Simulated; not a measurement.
# AlAu2: competing structures

The calculation used DFT PBE, scalar-relativistic, plane waves, PAW. All cells share a 420 eV cutoff and Γ-centred k meshes spaced at most 0.3 Å⁻¹ (0.19 for metals, 2π included).

Temperature and zero-point effects are left out. Larger cells and other orderings weren't all tried, so the list isn't exhaustive. For metals, differences of a few meV/atom aren't resolved. Spin–orbit coupling is left out. No run is spin-polarised.

| # | started from | space group | atoms | V (Å³/atom) | ΔE (meV/atom) | gap on mesh (eV) | rattle test |
| --- | --- | --- | --- | --- | --- | --- | --- |
| 1 | database cell | Pnma (No. 62) | 12 | 17.0 | 0 | 0.00 | - |
| 2 | database cell | I4/mmm (No. 139) | 3 | 16.8 | 12 | 0.00 | - |
| 3 | fluorite type | Fm-3m (No. 225) | 3 | 18.9 | 19 | 0.00 | returns |
| 4 | Cu2Sb type | P4/nmm (No. 129) | 6 | 18.0 | 94 | 0.00 | - |
| 5 | sites of a reported TbCd2 cell | P6/mmm (No. 191) | 3 | 17.8 | 276 | 0.00 | - |
| 6 | cubic Laves (C15) type | Fd-3m (No. 227) | 6 | 19.4 | 429 | 0.00 | - |

The lowest structure: Space group Pnma (No. 62), orthorhombic, a = 6.872 Å, b = 3.288 Å, c = 9.006 Å. Al is coordinated by 9 Au at 2.66–2.87 Å; Au on Wyckoff site c (4 atoms of the primitive cell) has 1 Al at 2.69 Å, 6 Au at 2.81–3.01 Å, 4 Al at 2.87 Å and 2 Au at 3.29 Å; Au on Wyckoff site c (4 atoms of the primitive cell) is coordinated by 4 Al at 2.66–2.71 Å and 6 Au at 2.81–3.01 Å (next Au at 3.29 Å). Its energy against the elements is -0.33 eV/atom. Energies over the elements count from the lowest elemental structures computed at the same level, with no empirical corrections.

Space group Pnma (No. 62). a = 6.872 Å, b = 3.288 Å, c = 9.006 Å, α = 90.00°, β = 90.00°, γ = 90.00°
```csv
atom,site,symmetry,x,y,z
Al,4c,.m.,0.8653,0.7500,0.2224
Au,4c,.m.,0.3505,0.7500,0.5756
Au,4c,.m.,0.9165,0.7500,0.6163
```

The second: Space group I4/mmm (No. 139), tetragonal, a = 3.369 Å, c = 8.906 Å. Al has 8 Au at 2.76 Å, 2 Au at 3.07 Å and 4 Al at 3.37 Å; around Au lie 4 Al at 2.76 Å, 5 Au at 2.78–2.91 Å, 1 Al at 3.07 Å and 4 Au at 3.37 Å.

Cost: 12 of the runs behind this took 1.9 s to 8.2 min of wall time each (median 31 s), on one thread of various Intel Xeon processors (where recorded). Launch command of the longest: `dft run input.yaml --threads 1 --pin off --max-ram 2560MiB --backend cpu --events-out ev --progress --plain --runs-dir out`. Some hosts were shared, and the program was a development build.
